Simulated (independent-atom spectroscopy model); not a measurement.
# PdSeO₄: microprobe k-ratios

Material: PdSeO₄, density 4.126 g/cm³ (from a DFT-relaxed cell). k-ratios are calculated against notional pure-element standards by Monte Carlo with 8000 tracks; absorption is included, secondary fluorescence is not, and H to Be give no line. Absorption of lines under 1 keV comes from tables that are poor there, so their k-ratios are uncertain by tens of per cent; lines near an edge of the matrix are ill-defined too.

Beam 10 keV at normal incidence, take-off angle 52.5°.

| line | mass share (%) | k-ratio | k / mass fraction | escaping fraction | mean depth (nm) |
| --- | --- | --- | --- | --- | --- |
| Pd Lα | 42.7 | 0.367 | 0.86 | 0.93 | 190 |
| Se Lα | 31.7 | 0.257 | 0.81 | 0.79 | 220 |
| O Kα | 25.7 | 0.151 | 0.59 | 0.39 | 230 |

Run: 0.37 s of CPU time on 1 thread of Intel(R) Xeon(R) Processor @ 2.60GHz (shared host), peak memory 0.87 GiB. The time includes the standards where they had not yet been cached.
